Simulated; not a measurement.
# Nb3In under changes of volume

One of the cells (19.096 Å³/atom); the others are scaled copies at fixed shape and fractional positions:

```
In Nb
1.0
     1.73763   -2.32510    0.00000
     1.73763    2.32510    0.00000
     0.00000    0.00000    9.45286
In Nb
1 3
Cartesian
  0.0000 0.0000 0.0000
  1.7376 0.0000 2.4264
  0.0000 0.0000 4.7264
  1.7376 0.0000 7.0265
```

The cell comes from a database or a generator and needn't be the stable form of this composition.

| Quantity | Value |
| --- | --- |
| Program | unnamed code |
| Functional | PBEsol |
| Potentials or basis | all-electron LAPW, scalar-relativistic |
| Cutoff | 237 eV (chosen from the basis error) |
| Basis error allowed | 0.001 eV/atom |
| k mesh | 10 × 10 × 3 |
| Occupations | fermi-dirac, width 0.05 eV |
| Spin | no spin polarisation |

```tsv
volume (Å³/atom)	energy over the lowest point (meV/atom)	pressure (GPa)	largest force (eV/Å)
17.950	5.25	4.0	0.048
18.332	0.00	0.4	0.102
18.714	?	?	?
19.096	12.96	-5.7	0.205
19.477	29.66	-8.3	0.254
19.859	52.24	-10.6	0.302
20.241	80.12	-12.7	0.348
```

Task: What does the run at 18.714 Å³/atom give?

Result: Energy over the lowest point 2.83 meV/atom; pressure -2.8 GPa; largest force 0.154 eV/Å.

Worked out: A Birch-Murnaghan fit of order 3 (a polynomial in V^(-2/3)) to the other rows has its minimum at 18.38 Å³/atom with B0 = V·E''(V) = 162 GPa and B' = 4.2 at fixed shape and positions, which overstates the stiffness. It gives 2.84 meV/atom at 18.714 Å³/atom, against the run's 2.83, and -dE/dV = -2.8 GPa, against -2.8.

Energies are extrapolated to zero smearing.

Run times: 7 timed runs behind this (PBEsol single point; inputs of 4 atoms) took 45 to 46 s of wall time each (median 45 s), on 2 threads of Arm Neoverse V1. Launch command: `dft run input.yaml --threads 2 --pin off --max-ram 8192MiB --backend cpu --events-out ev --progress --plain --runs-dir out`. The hosts were shared, so the times are rough. The program was a development build.
